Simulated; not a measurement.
**Bi2S2O: the effect of functional**

Crystal: Bi2S2O.

```
Bi S O
1.0
     3.95410    0.00000    0.00000
     0.00000    3.95410    0.00000
     0.00000    0.00000   14.05058
Bi S O
4 4 2
Direct
  0.00000 0.50000 0.41091
  0.50000 0.00000 0.58909
  0.50000 0.00000 0.13350
  0.00000 0.50000 0.86650
  0.50000 0.00000 0.31251
  0.00000 0.50000 0.68749
  0.00000 0.50000 0.10569
  0.50000 0.00000 0.89431
  0.50000 0.50000 0.50000
  0.00000 0.00000 0.50000
```

The cell comes from a database or a generator and needn't be the stable form of this composition.

Alike in all runs:

```yaml
Program: an electronic-structure code
Task: band structure
Potentials_or_basis: built-in PAW
k_mesh: 7 × 7 × 2
Occupations: fermi-dirac, width 0.05 eV
Spin: no spin polarisation
```

| functional | cutoff | gap on the mesh (eV) | pressure (GPa) | largest force (eV/Å) |
| --- | --- | --- | --- | --- |
| LDA | 420 eV (not typed: the program's choice for these potentials) | 1.07 | -3.5 | 0.10 |
| PBEsol | 420 eV (not typed: the program's choice for these potentials) | ? | ? | ? |
| r2SCAN | 500 eV (not typed: the program's choice for these potentials) | 1.36 | 0.2 | 0.09 |

Problem. What does the run with functional PBEsol give?

Solution. gap on the mesh 1.09 eV; pressure -1.4 GPa; largest force 0.13 eV/Å.

Caveats: the k mesh misses the band edges, so the gap on the mesh is wider than the one along the path; spin-orbit coupling is left out, which as a rule narrows the gap of such compounds by several tenths of an eV; the PAW data sets come from PBE, with cores solved anew for the run's functional, which leaves a small shift of forces and pressure; this functional lacks dispersion, which binds the layers, so the pressure and a relaxed spacing across them are unreliable (some runs).

Wall time of the runs with 10 atoms in the input: PBEsol band structure, 8.4 s; LDA band structure, 14 s; r2SCAN band structure, 16 s. They ran on 4 threads of Intel Xeon 6975P-C (Granite Rapids). Launch command: `dft run input.yaml --threads 4 --pin off --max-ram 11264MiB --backend cpu --events-out ev --progress --plain --runs-dir out`. This isn't a like-for-like benchmark. The hosts were shared, so the times are rough. The program was a development build.
